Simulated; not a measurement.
**TiCrP2: the effect of functional**

Crystal: TiCrP2.

```
Cr Ti P
1.0
     3.45323    0.00000    0.00000
    -1.72662    2.99059    0.00000
     0.00000    0.00000    5.74769
Cr Ti P
1 1 2
Direct
  0.00000 0.00000 0.50000
  0.00000 0.00000 0.00000
  0.66667 0.33333 0.73385
  0.33333 0.66667 0.26615
```

The cell comes from a database or a generator and needn't be the stable form of this composition.

Alike in all runs:

| Property | Result |
| --- | --- |
| Program | unnamed code |
| Task | band structure |
| Potentials or basis | all-electron LAPW, scalar-relativistic |
| Cutoff | 241 eV (chosen from the basis error) |
| Basis error allowed | 0.002 eV/atom |
| k mesh | 9 × 9 × 5 |
| Occupations | fermi-dirac, width 0.05 eV |
| Spin | collinear spin, ferromagnetic start |
| Starting moments | [3.0, 1.0, 0.0, 0.0] μB |

| functional | pressure (GPa) | moment (μB) | largest force (eV/Å) |
| --- | --- | --- | --- |
| PBEsol | ? | ? | ? |
| LDA | -9.8 | 2.06 | 0.16 |
| r2SCAN | 2.9 | 2.72 | 0.26 |

Q: What does the run with functional PBEsol give?

A: Pressure -4.8 GPa; moment 2.37 μB; largest force 0.08 eV/Å.

Caveats: a cell with one magnetic atom can't hold antiferromagnetic order, which such compounds often take.

Wall times with 4 atoms in the input: PBEsol band structure, 20 s; r2SCAN band structure, 32 s; LDA band structure, 39 s. They ran on 4 threads of Arm Neoverse V2. The times give a sense of scale, and aren't a controlled comparison. The hosts were shared, so the times are rough. The program was a development build.
